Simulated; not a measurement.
Why doesn't this NiS calculation finish?

NiS is taken as an experimental structure (space group R3m), 6 atoms in the cell. Source: COD entry 5000114; it may be a high-temperature, high-pressure or metastable form.

The calculation used DFT, PBE, PAW, plane waves, scalar-relativistic in a development build ahead of 0.2.0.

```yaml
crystal:
  lattice:
    - [4.80950036, 2.77676632, 1.04997]
    - [-4.80950036, 2.77676632, 1.04997]
    - [0.0, -5.55353265, 1.04997]
  atoms:
    - { symbol: Ni, position: [0.00019, 0.26362, 0.00019], spin: 2.0 }
    - { symbol: Ni, position: [0.00019, 0.00019, 0.26362], spin: -2.0 }
    - { symbol: Ni, position: [0.26362, 0.00019, 0.00019], spin: 2.0 }
    - { symbol: S, position: [0.7288, 0.3916, 0.7288] }
    - { symbol: S, position: [0.7288, 0.7288, 0.3916] }
    - { symbol: S, position: [0.3916, 0.7288, 0.7288] }
magnetization:
  spin_polarized: true
hamiltonian:
  xc: pbe
  pseudopotentials: { kind: paw }
basis:
  ecutwfc: 420
kpoints:
  mp_grid: { grid: [6, 6, 6] }
scf:
  occupations: { method: fermi_dirac, width: 0.02 }
  lower_state_search: "off"
  algorithm: density_mixing
  max_iter: 60
  mixing: { algorithm: anderson, ndim: 1, beta: 0.3, preconditioner: none }
output:
  forces: true
  stress: true
```

The starting density is a sum of atomic densities.

Only one magnetic start was run, with no search, so the state need not be the lowest.

Command:
```sh
dft run input.yaml --threads 2 --pin off --max-ram 5120MiB --backend cpu --events-out ev --progress --plain --runs-dir out
```

Time: 7.1 min on 2 threads of Arm Neoverse V2 (shared host), peak memory 0.6 GiB.

```
SCF iter   1: F=—  HF=-20227.261812 eV  |F-HF|=—  |Δ(HF+E_count)|=         —  Δρ=1.50e-1 (↑1.16e-1 ↓1.50e-1)  dr2=9.84e0  dr2_m=1.11e1  M=0.592 μB ∫|m|=1.873 μB  β_m=0.30  ethr=3.10e-3  ⟨swp⟩=6.0  Hψ=24959  notcnv=0
SCF iter   2: F=—  HF=-20227.943119 eV  |F-HF|=—  |Δ(HF+E_count)|=   6.81e-1  Δρ=1.19e-1 (↑1.19e-1 ↓8.86e-2)  dr2=1.36e1  dr2_m=4.25e0  M=1.213 μB ∫|m|=3.497 μB  β_m=0.30  ethr=3.10e-3  ⟨swp⟩=3.1  Hψ=13939  notcnv=0  defer=503
SCF iter   3: F=—  HF=-20229.086653 eV  |F-HF|=—  |Δ(HF+E_count)|=    1.14e0  Δρ=1.90e-1 (↑1.29e-1 ↓1.90e-1)  dr2=2.38e1  dr2_m=1.34e1  M=0.504 μB ∫|m|=1.648 μB  β_m=0.30  ethr=3.10e-3  ⟨swp⟩=4.0  Hψ=14844  notcnv=0  defer=469
SCF iter   4: F=—  HF=-20231.260208 eV  |F-HF|=—  |Δ(HF+E_count)|=    2.17e0  Δρ=1.48e-1 (↑1.48e-1 ↓1.22e-1)  dr2=3.96e1  dr2_m=2.62e0  M=1.952 μB ∫|m|=4.281 μB  β_m=0.30  ethr=3.10e-3  ⟨swp⟩=4.0  Hψ=16395  notcnv=0  defer=501
SCF iter   5: F=—  HF=-20235.330029 eV  |F-HF|=—  |Δ(HF+E_count)|=    4.07e0  Δρ=2.87e-1 (↑8.07e-2 ↓2.87e-1)  dr2=6.32e1  dr2_m=1.61e1  M=-0.173 μB ∫|m|=1.514 μB  β_m=0.30  ethr=3.10e-3  ⟨swp⟩=4.0  Hψ=17962  notcnv=0  defer=523
SCF iter   6: F=—  HF=-20246.978457 eV  |F-HF|=—  |Δ(HF+E_count)|=    1.16e1  Δρ=3.12e-1 (↑3.12e-1 ↓2.81e-1)  dr2=2.37e2  dr2_m=7.94e0  M=4.465 μB ∫|m|=4.925 μB  β_m=0.30  ethr=3.10e-3  ⟨swp⟩=4.1  Hψ=16412  notcnv=0  defer=457
SCF iter   7: F=—  HF=-20334.328552 eV  |F-HF|=—  |Δ(HF+E_count)|=    8.74e1  Δρ=6.83e-1 (↑3.78e-1 ↓6.83e-1)  dr2=9.75e2  dr2_m=2.47e1  M=0.086 μB ∫|m|=0.447 μB  β_m=0.30  ethr=3.10e-3  ⟨swp⟩=5.6  Hψ=21302  notcnv=0  defer=446
SCF iter   8: F=—  HF=-20501.037650 eV  |F-HF|=—  |Δ(HF+E_count)|=    1.67e2  Δρ=8.44e-1 (↑8.44e-1 ↓5.32e-1)  dr2=1.94e3  dr2_m=1.94e1  M=1.019 μB ∫|m|=1.385 μB  β_m=0.30  ethr=3.10e-3  ⟨swp⟩=11.6  Hψ=38692  notcnv=0  defer=605
SCF iter   9: F=—  HF=-20620.074061 eV  |F-HF|=—  |Δ(HF+E_count)|=    1.19e2  Δρ=8.26e-1 (↑4.81e-1 ↓8.26e-1)  dr2=1.83e3  dr2_m=2.57e1  M=0.187 μB ∫|m|=0.373 μB  β_m=0.30  ethr=3.10e-3  ⟨swp⟩=12.9  Hψ=45002  notcnv=0  defer=453
SCF iter  10: F=—  HF=-20483.097885 eV  |F-HF|=—  |Δ(HF+E_count)|=    1.37e2  Δρ=6.92e-1 (↑6.92e-1 ↓5.09e-1)  dr2=1.56e3  dr2_m=7.39e0  M=3.448 μB ∫|m|=3.826 μB  β_m=0.30  ethr=3.10e-3  ⟨swp⟩=12.6  Hψ=46270  notcnv=0  defer=749
[... 40 iterations left out ...]
SCF iter  51: F=—  HF=-20562.537309 eV  |F-HF|=—  |Δ(HF+E_count)|=    7.06e1  Δρ=6.26e-1 (↑6.24e-1 ↓6.26e-1)  dr2=1.67e3  dr2_m=2.49e-3  M=0.003 μB ∫|m|=0.007 μB  β_m=0.32  ethr=3.10e-3  ⟨swp⟩=11.9  Hψ=41478  notcnv=0  defer=450
SCF iter  52: F=—  HF=-20491.971369 eV  |F-HF|=—  |Δ(HF+E_count)|=    7.06e1  Δρ=6.25e-1 (↑6.25e-1 ↓6.25e-1)  dr2=1.67e3  dr2_m=7.26e-6  M=0.037 μB ∫|m|=0.042 μB  β_m=1.20  ethr=3.10e-3  ⟨swp⟩=12.0  Hψ=42216  notcnv=0  defer=696
SCF iter  53: F=—  HF=-20562.519120 eV  |F-HF|=—  |Δ(HF+E_count)|=    7.05e1  Δρ=6.26e-1 (↑6.24e-1 ↓6.26e-1)  dr2=1.67e3  dr2_m=9.99e-4  M=0.002 μB ∫|m|=0.004 μB  β_m=0.32  ethr=3.10e-3  ⟨swp⟩=11.4  Hψ=40246  notcnv=0  defer=487
SCF iter  54: F=—  HF=-20491.965425 eV  |F-HF|=—  |Δ(HF+E_count)|=    7.06e1  Δρ=6.25e-1 (↑6.25e-1 ↓6.25e-1)  dr2=1.67e3  dr2_m=6.12e-6  M=0.025 μB ∫|m|=0.027 μB  β_m=1.20  ethr=3.10e-3  ⟨swp⟩=11.4  Hψ=42508  notcnv=0  defer=749
SCF iter  55: F=—  HF=-20562.475742 eV  |F-HF|=—  |Δ(HF+E_count)|=    7.05e1  Δρ=6.25e-1 (↑6.24e-1 ↓6.25e-1)  dr2=1.67e3  dr2_m=3.89e-4  M=0.002 μB ∫|m|=0.003 μB  β_m=0.32  ethr=3.10e-3  ⟨swp⟩=11.5  Hψ=40761  notcnv=0  defer=465
SCF iter  56: F=—  HF=-20491.959964 eV  |F-HF|=—  |Δ(HF+E_count)|=    7.05e1  Δρ=6.25e-1 (↑6.25e-1 ↓6.25e-1)  dr2=1.67e3  dr2_m=1.87e-6  M=0.015 μB ∫|m|=0.019 μB  β_m=1.20  ethr=3.10e-3  ⟨swp⟩=11.5  Hψ=42209  notcnv=0  defer=679
SCF iter  57: F=—  HF=-20562.530848 eV  |F-HF|=—  |Δ(HF+E_count)|=    7.06e1  Δρ=6.25e-1 (↑6.24e-1 ↓6.25e-1)  dr2=1.67e3  dr2_m=1.82e-4  M=0.001 μB ∫|m|=0.003 μB  β_m=0.32  ethr=3.10e-3  ⟨swp⟩=11.3  Hψ=40914  notcnv=0  defer=461
SCF iter  58: F=—  HF=-20491.971867 eV  |F-HF|=—  |Δ(HF+E_count)|=    7.06e1  Δρ=6.25e-1 (↑6.25e-1 ↓6.25e-1)  dr2=1.67e3  dr2_m=7.96e-7  M=0.011 μB ∫|m|=0.012 μB  β_m=1.20  ethr=3.10e-3  ⟨swp⟩=13.6  Hψ=104322  notcnv=0
SCF iter  59: F=—  HF=-20563.311732 eV  |F-HF|=—  |Δ(HF+E_count)|=    7.13e1  Δρ=6.25e-1 (↑6.25e-1 ↓6.25e-1)  dr2=1.67e3  dr2_m=8.23e-5  M=0.001 μB ∫|m|=0.001 μB  β_m=0.32  ethr=3.10e-3  ⟨swp⟩=15.0  Hψ=115647  notcnv=0
SCF iter  60: F=—  HF=-20491.995183 eV  |F-HF|=—  |Δ(HF+E_count)|=    7.13e1  Δρ=6.25e-1 (↑6.25e-1 ↓6.25e-1)  dr2=1.67e3  dr2_m=8.07e-8  M=0.007 μB ∫|m|=0.008 μB  β_m=1.20  ethr=3.10e-3  ⟨swp⟩=14.3  Hψ=117032  notcnv=0
did not converge after 60 iterations: dr2 = 1.67e3 (threshold 1.00e-7), under the density mixer `anderson`; [...]
```

**Question.** What is going wrong, and which changes make it converge?

**Answer.** The run falls into a cycle of 2 steps and the residual stays around 2e+03 eV: the energy estimate swings by 71 eV, as each step overshoots and the next one undoes it. The setting at fault is “linear mixing, β 0.3, no preconditioner”: with the default settings (MSR1 mixing, preconditioner Kerker) the same cell converges in 17 iterations, non-magnetic, no gap on the k-mesh. The step is too long for the response of this metal; Kerker's filter doesn't cure it, so long-wavelength sloshing isn't the whole cause. Changes that cure it: mixing history raised to 8 (28 iterations); a switch to direct minimisation allowed after 20 iterations, with a limit of 60 (60 iterations). Makes the iteration stable but too slow for the limit: β lowered to 0.075 (not converged after 60 iterations). No help: Kerker preconditioner added (cycles, last residual 7e+01 eV).
